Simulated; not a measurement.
Crystal: Zn.

```
Zn
1.0
    -1.56904    1.56904    1.56904
     1.56904   -1.56904    1.56904
     1.56904    1.56904   -1.56904
Zn
1
Direct
  0.00000 0.00000 0.00000
```

This isn't the form of Zn at room conditions, which is hcp.

```yaml
Program: an electronic-structure code
Task: relaxation of cell and atoms
Functional: r2SCAN
Potentials_or_basis: all-electron LAPW, scalar-relativistic
Basis_error_allowed: 0.001 eV/atom
k_mesh: 12 × 12 × 12
Occupations: fermi-dirac, width 0.05 eV
Spin: no spin polarisation
```

At the start: volume 15.45 Å³/atom.

Problem. How do energy, volume and symmetry change on relaxing?

Solution. Over 5 steps the energy falls by 18.5 meV/atom and the volume is 14.38 Å³/atom (-6.9 %); space group Im-3m (No. 229, to 0.05 Å).

The path:
```
step  energy change (eV)  largest force (eV/Å)  volume (Å³)
   1              0.0000                0.0000        15.45
   2             -0.0173                0.0000        14.64
   3             -0.0184                0.0000        14.33
   4             -0.0185                0.0000        14.38
   5             -0.0185                0.0000        14.38
```

Final structure:
```yaml
crystal:
  lattice:
    - [-1.53186, 1.53186, 1.53186]
    - [1.53186, -1.53186, 1.53186]
    - [1.53186, 1.53186, -1.53186]
  atoms:
    - { symbol: Zn, position: [0.00000, 0.00000, 0.00000] }
```

Cost: a run of the r2SCAN cell relaxation behind this took 15 s on one thread of Arm Neoverse V2, with a peak memory of 0.28 GiB. Command: `dft run input.yaml --threads 1 --pin off --max-ram 3072MiB --backend cpu --events-out ev --progress --plain --runs-dir out`. The host was shared, and the program was a development build.
